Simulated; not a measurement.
# EuGe3Pt (I4mm): further runs, part 2 of 2

## 4. Band structure, BLYP, collinear spin, ferromagnetic start

input.yaml reads:

```yaml
crystal:
  lattice:
    - [-2.23165, 2.23165, 5.03125]
    - [2.23165, -2.23165, 5.03125]
    - [2.23165, 2.23165, -5.03125]
  atoms:
    - { symbol: Pt, position: [0.64751, 0.64751, 0.0] }
    - { symbol: Eu, position: [0.0, 0.0, 0.0], spin: 7.0 }
    - { symbol: Ge, position: [0.25688, 0.75688, 0.5] }
    - { symbol: Ge, position: [0.75688, 0.25688, 0.5] }
    - { symbol: Ge, position: [0.4045, 0.4045, 0.0] }
hamiltonian:
  xc: blyp
  pseudopotentials: { kind: paw }
magnetization:
  spin_polarized: true
kpoints:
  mp_grid: { grid: [8, 8, 8] }
  band_path:
    path:
      - [[0.0, 0.0, 0.0], [0.0, 0.0, 0.5], [-0.098371745, 0.098371745, 0.5], [-0.2991858725, 0.2991858725, 0.2991858725], [0.0, 0.0, 0.0], [0.5, 0.5, -0.5], [0.2991858725, 0.7008141275, -0.2991858725], [0.0, 0.5, 0.0], [0.25, 0.25, 0.25], [0.5, 0.5, -0.098371745], [0.5, 0.5, -0.5]]
      - [[0.0, 0.0, 0.5], [0.25, 0.25, 0.25]]
    npoints: 14
scf:
  occupations: { method: fermi_dirac, width: 0.05 }
  n_extra_bands: 12
output:
  forces: true
  stress: true
  eigenvalues: true
  fatbands: true
```

Potentials or basis: built-in PAW.

On the command line:

```bash
> dft run input.yaml --threads 2 --pin off --max-ram 5632MiB --backend cpu --events-out ev --progress --plain --runs-dir out
```

What it wrote:

```text
Warning: RAYON_NUM_THREADS=2 ignored (pool sized by the plan → 2); use --threads N
Eu: projections on atomic orbitals take those of the free atom [Kr 4d10] 4f7 5s2 5p6 5d0 6s2, of charge +0.00 (hamiltonian.pseudopotentials.projection_atoms); the dataset's partial waves leave at most 1.0e-3 of an orbital's norm unspanned inside its sphere
scf.n_extra_bands = 12 over 39 filled bands (N_el = 77.0): the run solves 51 bands
Engine: dft, x86_64-unknown-linux-gnu
Pseudopotentials: kind: paw
Pseudopotential: Pt, paw, valence charge 18, recommended cutoff 420 eV (normal), Pt.paw
Pseudopotential: Eu, paw, valence charge 17, recommended cutoff 420 eV (normal), Eu.paw
Pseudopotential: Ge, paw, valence charge 14, recommended cutoff 420 eV (normal), Ge.paw
Functional definition: BLYP
  parameter beta = 0.0042
  parameter a = 0.04918
  parameter b = 0.132
  parameter c = 0.2533
  parameter d = 0.349
  exchange = b88_x(beta = beta)
  correlation = lyp_c(a = a, b = b, c = c, d = d)
Crystal: 5 atoms, lattice volume = 100.228 Å³
Basis set: ecut = 420 eV, 1977 PW (Γ), exchange–correlation on 80×80×80 points (8 copies of the dense FFT grid, shifted against one another)
Bands: 51, of which v1, the nominal top of the filled ones, is band 39 counted from 1 (38 counted from 0)
Symmetry: 8 space group operations
Space group: I4mm (ITA 107), of the structure as read, at distance tolerance 4.6e-5 Å
Magnetic group: BNS 107.227 (UNI 887), of the structure as read, at distance tolerance 4.6e-5 Å
k-points: 59 of 512 (time reversal used)
Non-local potential: Pt, projectors of the file, l = 0: 3, l = 1: 2, l = 2: 2, l = 3: 1
Non-local potential: Eu, projectors of the file, l = 0: 3, l = 1: 2, l = 2: 2, l = 3: 3
Non-local potential: Ge, projectors of the file, l = 0: 2, l = 1: 2, l = 2: 3, l = 3: 1
PAW form: soft (Blöchl's): semilocal exchange-correlation on the pseudo side does not see the compensation charge
PAW frozen core: Pt, regenerated for the run's functional, and the local potential with it (the file was generated under x = pbe(κ = 0.804, μ = 0.2195149727645171), c = pbe(β = 0.06672455060314922))
PAW frozen core: Eu, regenerated for the run's functional, and the local potential with it (the file was generated under x = pbe(κ = 0.804, μ = 0.2195149727645171), c = pbe(β = 0.06672455060314922))
PAW frozen core: Ge, regenerated for the run's functional, and the local potential with it (the file was generated under x = pbe(κ = 0.804, μ = 0.2195149727645171), c = pbe(β = 0.06672455060314922))
PAW one-centre angular grid: Pt, 590 points (default); XC on 64 Gauss nodes
[... 17 lines left out ...]
SCF iter   9: F=—  HF=-34254.735280 eV  |F-HF|=—  |Δ(HF+E_count)|=   7.18e-5  Δρ=9.76e-5 (↑9.76e-5 ↓6.18e-5)  dr2=2.65e-5  dr2_m=1.12e-6  M=6.784 μB ∫|m|=6.962 μB  β_m=0.90  ethr=1.94e-7  ⟨swp⟩=2.0  Hψ=10112  notcnv=0  defer=387
SCF iter  10: F=—  HF=-34254.737685 eV  |F-HF|=—  |Δ(HF+E_count)|=   2.40e-3  Δρ=3.52e-5 (↑3.52e-5 ↓1.62e-5)  dr2=3.22e-6  dr2_m=2.48e-7  M=6.784 μB ∫|m|=6.961 μB  β_m=0.95  ethr=3.45e-8  ⟨swp⟩=2.0  Hψ=10182  notcnv=0  defer=387
SCF iter  11: F=—  HF=-34254.737686 eV  |F-HF|=—  |Δ(HF+E_count)|=   1.44e-6  Δρ=1.40e-5 (↑1.40e-5 ↓6.42e-6)  dr2=3.58e-7  dr2_m=3.56e-8  M=6.784 μB ∫|m|=6.961 μB  β_m=0.92  ethr=4.18e-9  ⟨swp⟩=2.0  Hψ=10164  notcnv=0  defer=388
SCF iter  12: F=—  HF=-34254.737686 eV  |F-HF|=—  |Δ(HF+E_count)|=   2.04e-7  Δρ=3.25e-6 (↑3.25e-6 ↓2.84e-6)  dr2=4.58e-8  dr2_m=4.50e-10  M=6.783 μB ∫|m|=6.961 μB  β_m=0.96  ethr=4.65e-10  ⟨swp⟩=2.0  Hψ=10281  notcnv=0  defer=388
SCF iter  13: F=—  HF=-34254.737686 eV  |F-HF|=—  |Δ(HF+E_count)|=   6.75e-9  Δρ=3.20e-6 (↑3.20e-6 ↓1.11e-6)  dr2=1.53e-8  dr2_m=2.18e-9  M=6.783 μB ∫|m|=6.961 μB  β_m=0.89  ethr=5.95e-11  ⟨swp⟩=2.0  Hψ=10318  notcnv=0  defer=388
SCF iter  14: F=—  HF=-34254.737686 eV  |F-HF|=—  |Δ(HF+E_count)|=   8.65e-9  Δρ=2.28e-6 (↑2.28e-6 ↓4.41e-7)  dr2=6.72e-9  dr2_m=1.11e-9  M=6.783 μB ∫|m|=6.961 μB  β_m=0.91  ethr=1.98e-11  ⟨swp⟩=2.0  Hψ=9104  notcnv=0  defer=388
SCF iter  15: F=-34254.737686 eV  HF=-34254.737686 eV  |F-HF|=1.96e-9  |Δ(HF+E_count)|=   4.31e-9  Δρ=9.44e-7 (↑9.44e-7 ↓3.71e-7)  dr2=1.40e-9  dr2_m=1.57e-10  M=6.783 μB ∫|m|=6.961 μB  ethr=8.73e-12  ⟨swp⟩=9.2  Hψ=23701  notcnv=0
SCF 1 converged in 15 iterations: F = -34254.737686 eV  dr2 = 1.40e-9
NSCF: frozen V_eff on 156 k-points
SCF converged after 15 iterations
Magnetization: 6.7835 μB (41.8917 up, 35.1083 down)
Absolute magnetization: 6.9615 μB (∫|ρ↑−ρ↓|, with the PAW one-centre terms)
Spin contamination: 0.1259 ħ² per cell (⟨S²⟩ above its minimum at these occupations)
Per-site moments (μB) at R_I (Å): [(-0.014706615382253926, 1.0086813515625002), (6.7551543747074385, 1.3608739720308174), (-0.013456818830156364, 1.0264074619307215), (-0.013456818830156566, 1.0264074619307215), (-0.010341330792286689, 1.0086813515625002)]
Free energy (F): -34254.737686 eV
Harris-Foulkes:  -34254.737686 eV  (|F-HF|=1.96e-9)
Internal energy: -34254.716472 eV  (E = F + TS)
E sigma→0 (E₀):  -34254.727079 eV
Entropy (-TS):   -0.021214 eV (-4.243 meV/atom)
Fermi energy:    14.364730 eV
--- Per-component energies (eV) ---
  E_band       = -468.688995
  E_kinetic    = 1332.758452
  E_local      = -10358.148533  (includes V_loc(G=0)·N_el)
  E_nonlocal   = 1905.989980
  E_hartree    = 4388.805059
  E_xc         = -660.944624
  E_vxc        = -692.208279  (∫ρ·V_xc dr)
  E_paw        = -21984.893980  (= ΣΔE_a)
  E_vpaw       = -1434.689857  (= ΣTr[D̂ρ^β])
  E_aug_tail   = 0.001026  (compensation charges beyond the density's cutoff)
  E_ewald      = -8878.903322
  E_core_change = 0.619469  (= ΣΔE_core)
  E_smearing   = -0.021214  (= −TS)
  E_closure    = -0.000000  (closes the sum)
  Σ components = -34254.737686   (vs F -34254.737686, Δ=0.00e0)
--- Forces (eV/Å), atoms counted from 1 ---
  atom   1  Pt     0.00000000    -0.00000000    -0.27926117
  atom   2  Eu     0.00000000    -0.00000000    -0.09043712
  atom   3  Ge    -0.00000000    -0.00000000     0.24018325
  atom   4  Ge     0.00000000    -0.00000000     0.24018325
  atom   5  Ge    -0.00000000    -0.00000000    -0.11067108
  max |Σ_I F_I| component: 2.87e-6 eV/Å
--- Stress (GPa, compression-positive) ---
        8.908678      -0.000000      -0.000000
       -0.000000       8.908678      -0.000000
       -0.000000       0.000000       7.907630
  P = ⅓ Tr σ = 8.5750 GPa (85.750 kbar)
--- Band table (eV; the first three rows and the last of 118) ---
  k-point 0 ↑: bands = ["-84.6624", "-38.8715", "-38.8715", "-38.8620", "-27.1173", "-10.5041", "-10.5035", "-10.4705", "-10.4621", "-10.4621", "-10.4042", "-10.4011", "-10.3868", "-10.3868", "-10.3715", "-10.2830", "-10.2708", "-10.2562", "-10.2405", "-10.2405", "-5.9454", "-5.8614", "-5.8614", "2.0361", "6.6570", "6.8444", "9.0830", "9.0830", "10.1800", "10.6177", "10.9672", "11.0214", "12.3258", "12.3258", "13.7365", "13.7365", "13.9678", "13.9678", "13.9914", "14.0211", "14.0309", "14.9046", "14.9046", "15.1899", "15.2114", "17.4449", "18.3029", "18.3287", "18.3287", "18.6406", "19.3442"]
  k-point 1 ↑: bands = ["-84.6624", "-38.8716", "-38.8716", "-38.8620", "-27.1168", "-10.5038", "-10.4960", "-10.4740", "-10.4629", "-10.4595", "-10.4115", "-10.3977", "-10.3913", "-10.3871", "-10.3709", "-10.2830", "-10.2692", "-10.2589", "-10.2396", "-10.2395", "-5.9426", "-5.8740", "-5.8708", "2.2726", "6.3288", "6.8168", "8.8530", "9.1634", "10.4045", "10.4844", "10.8273", "11.2418", "12.5363", "12.7818", "13.2026", "13.4926", "13.9608", "13.9650", "14.0032", "14.0208", "14.0415", "14.1549", "14.1817", "15.6730", "16.4024", "17.0558", "17.7461", "18.2141", "18.5693", "19.3337", "19.3837"]
  k-point 2 ↑: bands = ["-84.6624", "-38.8718", "-38.8718", "-38.8618", "-27.1155", "-10.5021", "-10.4829", "-10.4787", "-10.4647", "-10.4553", "-10.4298", "-10.4016", "-10.3882", "-10.3868", "-10.3699", "-10.2829", "-10.2635", "-10.2623", "-10.2401", "-10.2384", "-5.9368", "-5.9006", "-5.8938", "2.9379", "5.7318", "6.6188", "8.6254", "9.4163", "9.9824", "10.4366", "10.6868", "11.3831", "12.2315", "12.4827", "12.7627", "13.8797", "13.9504", "13.9595", "13.9852", "14.0042", "14.0229", "14.0296", "14.7699", "15.9025", "16.5029", "17.6606", "17.8916", "18.1173", "18.5230", "19.3683", "19.7962"]
  k-point 58 ↓: bands = ["-84.6696", "-38.8782", "-38.8782", "-38.8740", "-24.2397", "-10.5078", "-10.5063", "-10.4730", "-10.4656", "-10.4656", "-10.4071", "-10.4020", "-10.3897", "-10.3897", "-10.3763", "-10.2851", "-10.2733", "-10.2592", "-10.2430", "-10.2430", "-3.8887", "-3.7299", "-3.7299", "2.6941", "5.5270", "6.4981", "9.4073", "9.4543", "9.4543", "10.6391", "11.4543", "11.4543", "11.6360", "13.7444", "15.9904", "15.9904", "16.2290", "16.2897", "16.6659", "17.2132", "17.2316", "17.2316", "17.9220", "18.2409", "18.2411", "18.2411", "18.5796", "18.6415", "18.6415", "19.0293", "19.5704"]
```

Wall time 95 s (2 threads of Intel Xeon Platinum 8488C (Sapphire Rapids), shared host); peak memory 1 GiB.

What came out:

* Free energy: -34254.7377 eV
* Pressure: 8.6 GPa
* Largest force: 0.279 eV/Å
* Band gap on the k mesh: none (metal or under the smearing width)
* Net moment: 6.78 μB per cell
* Absolute moment: 6.96 μB per cell
* Site moments: Pt -0.01; Eu +6.76; Ge -0.01 μB

Forces in eV/Å, atoms in the order of the input:
```
Pt   0.000  0.000 -0.279
Eu   0.000  0.000 -0.090
Ge   0.000  0.000  0.240
Ge   0.000  0.000  0.240
Ge   0.000  0.000 -0.111
```

Levels at the corners of the path, in eV from the Fermi level:
Spin up:
| point | band 40 | band 41 | band 42 | band 43 | band 44 | band 45 |
| --- | --- | --- | --- | --- | --- | --- |
| Γ | -0.34 | -0.33 | 0.54 | 0.54 | 0.83 | 0.85 |
| X | -0.38 | -0.37 | -0.35 | 2.09 | 3.10 | 3.47 |
| Y | -0.37 | -0.37 | -0.34 | 1.88 | 2.65 | 3.07 |
| S | -0.34 | -0.33 | 0.00 | 0.63 | 1.03 | 2.61 |
| Γ | -0.34 | -0.33 | 0.54 | 0.54 | 0.83 | 0.85 |
| Z | -0.30 | -0.30 | 1.28 | 1.28 | 1.55 | 1.65 |
| S1 | -0.34 | -0.33 | 0.00 | 0.63 | 1.03 | 2.61 |
| N | -0.35 | -0.33 | 0.12 | 0.33 | 1.14 | 1.66 |
| P | -0.38 | -0.38 | -0.33 | 1.28 | 3.13 | 3.13 |
| Y1 | -0.37 | -0.37 | -0.34 | 1.88 | 2.65 | 3.07 |
| Z | -0.30 | -0.30 | 1.28 | 1.28 | 1.55 | 1.65 |
| X | -0.38 | -0.37 | -0.35 | 2.09 | 3.10 | 3.47 |
| P | -0.38 | -0.38 | -0.33 | 1.28 | 3.13 | 3.13 |
Spin down:
```tsv
point	band 32	band 33	band 34	band 35	band 36	band 37	band 38	band 39
Γ	-3.30	-2.00	-2.00	0.21	0.21	1.01	1.08	3.68
X	-3.47	-2.54	-2.44	-2.27	2.16	3.03	3.53	3.85
Y	-3.34	-2.79	-2.14	-1.66	2.01	2.66	3.25	3.27
S	-2.46	-2.27	-1.62	-0.32	0.54	1.15	2.83	2.84
Γ	-3.30	-2.00	-2.00	0.21	0.21	1.01	1.08	3.68
Z	-2.91	-2.73	-0.62	1.63	1.63	1.86	1.92	2.30
S1	-2.46	-2.27	-1.62	-0.32	0.54	1.15	2.83	2.84
N	-3.33	-2.12	-1.30	-0.40	0.04	1.23	1.83	2.32
P	-3.68	-2.45	-2.45	-2.19	1.38	3.15	3.15	3.96
Y1	-3.34	-2.79	-2.14	-1.66	2.01	2.66	3.25	3.27
Z	-2.91	-2.73	-0.62	1.63	1.63	1.86	1.92	2.30
X	-3.47	-2.54	-2.44	-2.27	2.16	3.03	3.53	3.85
P	-3.68	-2.45	-2.45	-2.19	1.38	3.15	3.15	3.96
```

Caveat: spin-orbit coupling is left out, which moves the levels of the heavy elements; without U or exact exchange the f levels are misplaced, which can close gaps and shift moments and volumes; the PAW data sets come from PBE, with cores solved anew for the run's functional, which leaves a small shift of forces and pressure.

## 5. The runs side by side

| level | spin | k mesh | gap on the mesh (eV) | pressure (GPa) | moment (μB) | largest force (eV/Å) |
| --- | --- | --- | --- | --- | --- | --- |
| PBE | collinear, ferromagnetic start | 8 × 8 × 8 | none | 2.5 | 6.78 | 0.16 |
| PBE | non-collinear, ferromagnetic start, SOC | 6 × 6 × 6 | none | 2.3 | 6.72 | 0.11 |
| BLYP | collinear, ferromagnetic start | 8 × 8 × 8 | none | 8.6 | 6.78 | 0.28 |

Alike in all rows: task band structure; potentials or basis built-in PAW; cell as given; cutoff (eV) 420; smearing fermi-dirac 0.05 eV.

The pressure there spans 2.3 GPa (PBE) to 8.6 GPa (BLYP); a positive pressure means that this level wants a larger cell, a negative one a smaller.

Caveats: without U or exact exchange the f levels are misplaced, which can close gaps and shift moments and volumes; spin-orbit coupling is left out, which moves the levels of the heavy elements (some runs); the thresholds are loose for stress (some runs); the PAW data sets come from PBE, with cores solved anew for the run's functional, which leaves a small shift of forces and pressure (some runs).

Total energies depend on the potentials used, so only differences within one code and one set of settings carry meaning.
